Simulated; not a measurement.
## Sn₂Ir: strain energy, fitted

Sn₂Ir, Fm-3m, a = 6.365 Å. The structure is a COD entry; whether it is the stable form wasn't checked. The program: r2SCAN, PAW, 500 eV, Γ-centred 8×8×6 mesh on 6 atoms, Gaussian smearing 0.10 eV; no spin polarisation. Series: equal strain along all axes, cell held, atoms fixed by symmetry; x is the strain in per cent. y is the free energy over the unstrained cell, V0 = 21.487 Å³/atom.

```
x (%) y (meV/atom)
 -4.5             ?
 -3.0         80.53
 -1.5         19.03
  0.0          0.00
  1.5         16.47
  3.0         61.24
  4.5        129.20
```

**Question.** Fit y = c2 x² + c3 x³ to the other rows, turn c2 into a modulus, and predict the missing energy.

**Answer.** Least squares on the rows shown. y = 7.9067 x² − 0.34198 x³. In eV per unit strain² c2 is 79.07; the stiffness is B for this strain (E = 9/2 B V0 ε², shape held): 2 × 79.07 × 160.2 / (9 × 21.487) = 131 GPa. At x = -4.5 the fit asked for gives 191.27 meV/atom. The run gave 192.31 meV/atom, so the fit is 1.04 meV/atom too low, 0.54 % of the span of the series, against an rms of 0.34 meV/atom on the fitted rows. The row lies outside the fitted range. With a term in x⁴ added, a fit to the same known rows predicts 194.12 meV/atom, which misses by about as much or more on the other side: the known rows don't fix the higher terms.

Spin–orbit coupling is left out, which can shift energies with elements as heavy as these.

Run times: 7 of the runs behind this (r2SCAN single point; inputs of 6 atoms) took 43 to 60 s of wall time each (median 54 s), on one thread of Arm Neoverse V1. Launch command: `dft run input.yaml --threads 1 --pin off --max-ram 2560MiB --backend cpu --events-out ev --progress --plain --runs-dir out`. The hosts were shared with other jobs. The program was a development build.
